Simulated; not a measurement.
# Structures of HCl: which is lowest?

Plane-wave DFT with scalar-relativistic PAW potentials, cutoff 420 eV, Γ-centred meshes chosen by cell and gap, Gaussian smearing with energies taken to zero width. Every cell was relaxed (cell and atoms) in a run of its own, within the symmetry of its start. Functional: LDA.

Relaxed structures (starts from databases or built by putting these elements on another compound's sites):
A. I4mm, 2 atoms in the computed cell, a = 3.607 Å, c = 4.991 Å; sites (symmetry × multiplicity) H 4mm × 2, Cl 4mm × 2; start: database
B. I4/mmm, 2 atoms in the computed cell, a = 4.622 Å, c = 3.060 Å; sites (symmetry × multiplicity) H 4/mmm × 2, Cl 4/mmm × 2; start: database
C. Cmc2_1, 4 atoms in the computed cell, a = 5.625 Å, b = 4.660 Å, c = 4.772 Å; sites (symmetry × multiplicity) H m.. × 4, Cl m.. × 4; start: database

Q: Rank them by energy. Could pressure change the order?

A:
| structure | group | E − E(lowest) (meV/atom) | V (Å³/atom) | gap on mesh (eV) |
| --- | --- | --- | --- | --- |
| C | Cmc2_1 | 0.0 | 15.63 | 5.66 |
| A | I4mm | 72 | 16.24 | 4.52 |
| B | I4/mmm | 276 | 16.34 | 2.33 |

C is lowest, 72 meV/atom under A. The lowest is also the densest of these, so pressure wouldn't bring one of the others in at first order. Other structures may lie lower than all of these, and vibrations aren't counted.

Each cell of HCl holds layers, chains or molecules, and where no dispersion correction was added their binding is poorly described.

Timing: 3 timed runs behind this (LDA cell relaxation; inputs of 2 to 4 atoms) needed 6.1 to 34 s of wall time each, on one thread of Arm Neoverse V1 (where recorded). Launch command of the longest: `dft run input.yaml --threads 1 --pin off --max-ram 2560MiB --backend cpu --events-out ev --progress --plain --runs-dir out`. Some hosts were shared, so the times are rough. The program was a development build.
